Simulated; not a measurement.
Two inputs for CsCa2Ta3O10

This input was run with an electronic-structure code:

```yaml
crystal:
  lattice:
    - [3.09272, 0.0, 0.0]
    - [0.0, 3.09272, 0.0]
    - [0.0, 0.0, 12.20304]
  atoms:
    - { symbol: Cs, position: [0.5, 0.5, 0.5] }
    - { symbol: Ca, position: [0.5, 0.5, 0.1487706162] }
    - { symbol: Ca, position: [0.5, 0.5, 0.8512293838] }
    - { symbol: Ta, position: [0.0, 0.0, 0.0] }
    - { symbol: Ta, position: [0.0, 0.0, 0.2814486042] }
    - { symbol: Ta, position: [0.0, 0.0, 0.7185513958] }
    - { symbol: O, position: [0.0, 0.5, 0.2519671211] }
    - { symbol: O, position: [0.5, 0.0, 0.2519671211] }
    - { symbol: O, position: [0.0, 0.5, 0.7480328789] }
    - { symbol: O, position: [0.5, 0.0, 0.7480328789] }
    - { symbol: O, position: [0.0, 0.0, 0.1287923214] }
    - { symbol: O, position: [0.0, 0.0, 0.8712076786] }
    - { symbol: O, position: [0.0, 0.0, 0.3985922617] }
    - { symbol: O, position: [0.0, 0.0, 0.6014077383] }
    - { symbol: O, position: [0.0, 0.5, 0.0] }
    - { symbol: O, position: [0.5, 0.0, 0.0] }
kpoints:
  mp_grid: { grid: [5, 5, 2] }
scf:
  occupations: { method: fermi_dirac, width: 0.02 }
  max_iter: 80
hamiltonian:
  xc: pbe
  pseudopotentials: { kind: paw }
output:
  forces: true
  stress: true
  populations: true
  efg:
    quadrupole_moments_barn: { Cs: -0.00343, Ca: -0.0408, Ta: 3.17, O: -0.02558 }
    contact_densities: true
```

It converged. Of its output the block on the nuclei alone is shown, without the SCF iterations, energies, forces and stress (one atom of each set):

```
--- PAW observables at the nuclei: V_zz in 10²¹ V/m², potentials from the cell's mean, atoms counted from 1 ---
  atom   1  Cs V_zz =   +21.623165   η = 0.0000   by run symmetry: allowed   C_q = -1.7934 MHz
            electrostatic potential = -9395.670622 V   contact ρ = 1900620.919483 e/Å³
  atom   2  Ca V_zz =    +3.161354   η = 0.0000   by run symmetry: allowed   C_q = -3.1188 MHz
            electrostatic potential = -2234.413508 V   contact ρ = 41254.400594 e/Å³
  atom   4  Ta V_zz =   -18.453370   η = 0.0000   by run symmetry: allowed   C_q = -1414.4556 MHz
            electrostatic potential = -14512.369239 V   contact ρ = 8154968.746473 e/Å³
  atom   5  Ta V_zz =   +31.338696   η = 0.0000   by run symmetry: allowed   C_q = +2402.1191 MHz
            electrostatic potential = -14511.333473 V   contact ρ = 8154887.754361 e/Å³
  atom   7  O  V_zz =    +4.065276   η = 0.6396   by run symmetry: allowed   C_q = -2.5145 MHz
            electrostatic potential = -640.946508 V   contact ρ = 2158.246032 e/Å³
  atom  11  O  V_zz =   -10.034188   η = 0.0000   by run symmetry: allowed   C_q = +6.2064 MHz
            electrostatic potential = -642.073347 V   contact ρ = 2157.074095 e/Å³
  atom  13  O  V_zz =    -7.684641   η = 0.0000   by run symmetry: allowed   C_q = +4.7531 MHz
            electrostatic potential = -642.474182 V   contact ρ = 2159.820270 e/Å³
  atom  15  O  V_zz =    -9.603076   η = 0.1532   by run symmetry: allowed   C_q = +5.9397 MHz
            electrostatic potential = -641.264417 V   contact ρ = 2159.108626 e/Å³
```

Q: Can these gradients be trusted, and how do they compare with a run on standard settings?

A: No. Against the standard input the change is `crystal.lattice`: [[3.8659, 0.0, 0.0], [0.0, 3.8659, 0.0], [0.0, 0.0, 15.2538]] → [[3.09272, 0.0, 0.0], [0.0, 3.09272, 0.0], [0.0, 0.0, 12.20304]]; `scf.max_iter`: not typed → 80. A site carries the number of its first atom; V_zz in 10²¹ V/m².

```json
{"site": "Cs", "V_zz standard": "4.08", "η standard": "0.00", "V_zz here": "21.6", "η here": "0.00"}
{"site": "Ca", "V_zz standard": "1.21", "η standard": "0.00", "V_zz here": "3.16", "η here": "0.00"}
{"site": "Ta4", "V_zz standard": "0.52", "η standard": "0.00", "V_zz here": "-18.45", "η here": "0.00"}
{"site": "Ta5", "V_zz standard": "-3.89", "η standard": "0.00", "V_zz here": "31.3", "η here": "0.00"}
{"site": "O7", "V_zz standard": "-2.78", "η standard": "1.00", "V_zz here": "4.07", "η here": "0.64"}
{"site": "O11", "V_zz standard": "-0.29", "η standard": "0.00", "V_zz here": "-10.03", "η here": "0.00"}
{"site": "O13", "V_zz standard": "-4.13", "η standard": "0.00", "V_zz here": "-7.68", "η here": "0.00"}
{"site": "O15", "V_zz standard": "0.69", "η standard": "0.04", "V_zz here": "-9.60", "η here": "0.15"}
```

The largest change of V_zz along a kept axis is on Ta5, from -3.89 to 31.3. Small gradients that grow severalfold: O11 (-0.29 to -10.03). V_zz changes sign on Ta5 (same axis), Ta4 (same axis). On O7, O15 the largest principal value lies along another axis in the second run, so the two V_zz can't be compared directly. At these positions, which the reference run relaxed to, the changed run has forces up to 41.8 eV/Å, so its atoms aren't at their own equilibrium. Its pressure is 491 GPa, against 7 GPa in the reference run. The gap closes in the changed run, so its gradients also hang on the k-mesh and the smearing. The changed input holds a lattice far too small, so its numbers aren't properties of the crystal.

On the reference run: At this cell the PBE pressure is 7 GPa, so with PBE the cell would grow if it were relaxed. Without spin–orbit coupling the gradients at and beside Ta can be off by some per cent, at some sites by more. With these PAW files V_zz is typically within 2 to 3 % of all-electron values, but misses above 10 % occur on Ta. The database entry as given showed forces above 3 eV/Å or a pressure above 30 GPa, though relaxing it moves no atom far.

Timing: of two timed runs behind this (inputs of 16 atoms), the shorter took 24 s of wall time and the longer 74 s, on one thread of Arm Neoverse V1. Launch command: `dft run input.yaml --threads 1 --pin off --max-ram 2560MiB --backend cpu --events-out ev --progress --plain --runs-dir out`. The hosts were shared, so the times are rough. The program was a development build.
